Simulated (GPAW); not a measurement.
Ge:

```
Ge
1.0
     0.00000    2.82891    2.82891
     2.82891    0.00000    2.82891
     2.82891    2.82891    0.00000
Ge
2
Direct
  0.75000 0.75000 0.75000
  0.50000 0.50000 0.50000
```

```yaml
Program: GPAW 26.7.0
Task: relaxation of cell and atoms
Functional: PBE
Dispersion: D4
Potentials_or_basis: GPAW PAW data sets (gpaw-data 1.2.1)
Cutoff: 600 eV
Basis: pw
k_mesh: 8 × 8 × 8
Occupations: fermi-dirac, width 0.05 eV
Spin: no spin polarisation
```

At the start: pressure 1.6 GPa; volume 22.64 Å³/atom.

Problem. How do energy, volume and symmetry change on relaxing?

Solution. Over 3 steps the energy falls by 2.7 meV/atom and the volume is 23.16 Å³/atom (+2.3 %); space group Fd-3m (No. 227, to 0.05 Å).

The path:
```tsv
step	energy change (eV)	largest force (eV/Å)	pressure (GPa)	volume (Å³)
1	0.0000	0.0000	1.58	45.28
2	-0.0019	0.0000	1.25	45.50
3	-0.0053	0.0000	0.03	46.33
```

Final structure:
```cif
data_structure
_symmetry_space_group_name_H-M 'P 1'
_symmetry_Int_Tables_number 1
_cell_length_a 4.0314
_cell_length_b 4.0314
_cell_length_c 4.0314
_cell_angle_alpha 60.000
_cell_angle_beta 60.000
_cell_angle_gamma 60.000
_cell_volume 46.33
loop_
_atom_site_label
_atom_site_type_symbol
_atom_site_fract_x
_atom_site_fract_y
_atom_site_fract_z
_atom_site_occupancy
Ge1 Ge 0.75000 0.75000 0.75000 1
Ge2 Ge 0.50000 0.50000 0.50000 1
```

The cell as given is a measured one (22.64 Å³/atom); PBE+D4 puts the equilibrium volume +2.3 % from it, thermal expansion not counted.

Caveat: the real-space grid changes only in steps as the cell moves; pairwise dispersion overbinds metals, which lowers pressure and volume.

The PBE+D4 cell relaxation behind this (2 atoms in its input) took 29 s of wall time on one thread of Arm Neoverse V1. The host was shared with other jobs.
